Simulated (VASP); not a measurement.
**Al2O3: dielectric tensor with LDA**

Crystal: Al2O3.

```
CELL_PARAMETERS angstrom
1.50084 0.86651 5.76671
-1.50084 0.86651 5.76671
0.00000 -1.73302 5.76671
ATOMIC_POSITIONS crystal
Al 0.30674 0.30674 0.30674
Al 0.80706 0.80706 0.80706
O 0.19349 0.19349 0.19349
O 0.41788 0.41788 0.41788
O 0.97183 0.97183 0.97183
```

Measurements of this composition are mostly on another form, of space group No. 167.

```
Program                : VASP 6.6.1
Task                   : dielectric tensor
Functional             : LDA
Potentials or basis    : VASP PAW LDA potentials, release 64 (Al, O)
Cutoff                 : 520 eV
k mesh                 : 10 × 10 × 10
Occupations            : gaussian, width 0.02 eV
Spin                   : no spin polarisation
Further INCAR settings : ALGO = Normal; EDIFF = 1e-08
```

```
Band gap on the k mesh                  : 4.22 eV, direct
Electronic dielectric tensor (diagonal) : 3.30, 3.30, 3.17
Born charges (mean of the diagonal)     : Al +2.83, +2.93; O -1.95, -1.87 e
```

Levels at points of the mesh, in eV from the valence-band top:
```tsv
k point	band 8	band 9	band 10	band 11	band 12	band 13	band 14	band 15	band 16
(0.00, 0.00, 0.00)	-1.93	-1.93	-1.04	-1.04	0.00	4.22	7.50	7.68	12.22
(0.50, 0.00, 0.00)	-3.04	-2.95	-2.39	-1.16	-0.90	6.71	7.91	9.41	11.35
(0.50, 0.50, 0.00)	-2.68	-2.60	-2.41	-1.45	-1.21	6.52	7.98	8.99	11.64
(0.50, 0.50, 0.50)	-1.86	-1.86	-1.80	-1.10	-1.10	5.67	6.37	7.45	12.15
```

Electronic dielectric tensor:
```
3.30 0.00 0.00
0.00 3.30 0.00
0.00 0.00 3.17
```

Born effective charge tensors (e):
atom 1, Al
```
2.64 0.00 0.00
0.00 2.64 0.00
0.00 0.00 3.21
```
atom 2, Al
```
3.11 0.00 0.00
0.00 3.11 0.00
0.00 0.00 2.59
```
atom 3, O
```
-1.88  0.00  0.00
 0.00 -1.88  0.00
 0.00  0.00 -2.07
```
atom 4, O
```
-1.90  0.00  0.00
 0.00 -1.90  0.00
 0.00  0.00 -2.06
```
atom 5, O
```
-1.97  0.00  0.00
 0.00 -1.97  0.00
 0.00  0.00 -1.67
```

Wall time 19 min on 1 thread of Intel(R) Xeon(R) 6975P-C (Granite Rapids) (shared host), peak memory 0.89 GiB.

A k mesh can miss the band edges.
